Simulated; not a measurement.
CdTe:

```
CELL_PARAMETERS angstrom
4.63327 0.00000 0.00000
-2.31663 4.01253 0.00000
0.00000 0.00000 7.60243
ATOMIC_POSITIONS crystal
Te 0.66667 0.33333 0.87464
Te 0.33333 0.66667 0.37464
Cd 0.66667 0.33333 0.50036
Cd 0.33333 0.66667 0.00036
```

Measurements of this composition are mostly on another form, of space group No. 216.

Base run:

- Program: an electronic-structure code
- Functional: r2SCAN
- Potentials or basis: all-electron LAPW, scalar-relativistic
- Cutoff: 226 eV (chosen from the basis error)
- Basis error allowed: 0.002 eV/atom
- k mesh: 7 × 7 × 4
- Occupations: fermi-dirac, width 0.05 eV
- Spin: no spin polarisation

Its results: band gap on the k mesh 1.21 eV, direct; pressure -0.1 GPa.

The run is repeated on the same cell with these changes: functional from r2SCAN to PBEsol. What comes out?

Band gap on the k mesh 0.59 eV, direct; pressure -1.3 GPa.

r2SCAN gives the wider gap, since meta-GGAs in the generalised Kohn-Sham scheme recover part of the derivative discontinuity.

Caveats: spin-orbit coupling is left out, which moves the levels of the heavy elements.

Wall-clock times with 4 atoms in the input: PBEsol band structure, 49 s; r2SCAN band structure, 55 s. They ran on 2 threads of Arm Neoverse V1. Each time covers all that its run computed. The hosts were shared with other jobs. The program was a development build.
